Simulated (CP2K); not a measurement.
# MnSe under changes of volume

One of the cells (24.642 Å³/atom); the others are scaled copies at fixed shape and fractional positions:

```
Se Mn
1.0
     4.11536    0.00000    0.00000
     2.05768    3.56401    0.00000
     2.05768    1.18800    3.36018
Se Mn
1 1
Direct
  0.75000 0.75000 0.75000
  0.00000 0.00000 0.00000
```

```yaml
Program: CP2K 2026.2
Functional: LDA
Potentials_or_basis: GTH_POTENTIALS Se GTH-PADE-q6, Mn GTH-PADE-q15; TZVP-MOLOPT-PBE-GTH basis
Density_cutoff: 6123 eV
k_mesh: 8 × 8 × 8
Occupations: fermi-dirac, width 0.01 eV
Spin: collinear spin, ferromagnetic start
Starting_moments: "[0.0, 4.0] μB"
```

```csv
volume (Å³/atom),energy over the lowest point (meV/atom),pressure (GPa),moment (μB per cell)
23.164,2.37,1.3,4.80
23.656,0.00,0.2,4.83
24.149,0.81,-0.8,4.88
24.642,5.15,-2.0,4.88
25.135,11.94,-2.5,4.95
25.628,20.36,-3.2,4.99
26.121,?,?,?
```

**Question.** What does the run at 26.121 Å³/atom give?

**Answer.** Energy over the lowest point 31.58 meV/atom; pressure -4.0 GPa; moment 5.00 μB per cell.

Worked out: A Birch-Murnaghan fit of order 3 (a polynomial in V^(-2/3)) to the other rows has its minimum at 23.74 Å³/atom with B0 = V·E''(V) = 57 GPa (rough, since the energies scatter). It gives 30.49 meV/atom at 26.121 Å³/atom, against the run's 31.58, and -dE/dV = -3.5 GPa, against -4.0. A parabola through the other rows of the moment, of slope 0.109 μB per Å³/atom there, extrapolates to 5.04 μB, against the run's 5.00.

Energies are extrapolated to zero smearing.

Caveats: the basis of atomic orbitals isn't converged, which shifts pressures, moduli and gaps; a cell with one magnetic atom can't hold antiferromagnetic order, which such compounds often take.

Timing: 7 timed runs behind this (LDA single point; inputs of 2 atoms) needed 41 s to 1.9 min of wall time each (median 52 s), on 2 threads of Arm Neoverse V2. Launch command: `OMP_NUM_THREADS=2 cp2k.psmp -i mnse_eos.inp -o mnse_eos.out`. The hosts were shared with other jobs.
